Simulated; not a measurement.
CrClO:

```
Cr Cl O
1.0
     3.19008    0.00000    0.00000
     0.00000    3.86656    0.00000
     0.00000    0.00000    7.95246
Cr Cl O
2 2 2
Cartesian
  1.5950 1.9333 7.1092
  0.0000 0.0000 0.8433
  1.5950 0.0000 2.5335
  0.0000 1.9333 5.4190
  0.0000 1.9333 0.4150
  1.5950 0.0000 7.5375
```

The cell is a database's computed one.

Base run:

* Program: an electronic-structure code
* Functional: PBEsol
* Potentials or basis: built-in PAW
* Cutoff: 420 eV (not typed: the program's choice for these potentials)
* k mesh: 7 × 6 × 3
* Occupations: fermi-dirac, width 0.05 eV
* Spin: collinear spin, ferromagnetic start
* Starting moments: [4.5, 4.5, 0.0, 0.0, 0.0, 0.0] μB
* Fixed moment: 9 μB

Its results: pressure 11.0 GPa; site moments Cr +2.83; Cl +0.36; O +0.37 μB; largest force 1.247 eV/Å.

Q: The run is repeated on the same cell with these changes: fixed moment from 9 μB to 4.5 μB; moments at the start from [4.5, 4.5, 0.0, 0.0, 0.0, 0.0] to [2.25, 2.25, 0.0, 0.0, 0.0, 0.0]. What comes out?

A: Pressure -5.5 GPa; site moments Cr +1.85; Cl -0.00; O -0.03 μB; largest force 0.500 eV/Å.

Caveats: this functional lacks dispersion, which binds the layers, so the pressure and a relaxed spacing across them are unreliable; the total moment is fixed, so each spin has its own Fermi level; only a ferromagnetic start was run, and an antiferromagnetic order may lie lower in energy; the PAW data sets come from PBE, with cores solved anew for the run's functional, which leaves a small shift of forces and pressure; the thresholds are loose for stress; forces of over 1 eV/Å show positions far from the minimum, so gaps and moduli don't describe the material at rest (some runs).

Timing: of two timed runs behind this (PBEsol single point; inputs of 6 atoms), the shorter needed 8 s of wall time and the longer 13 s, on 2 threads of Intel Xeon Platinum 8488C (Sapphire Rapids). Launch command: `dft run input.yaml --threads 2 --pin off --max-ram 5632MiB --backend cpu --events-out ev --progress --plain --runs-dir out`. The hosts were shared, and the program was a development build.
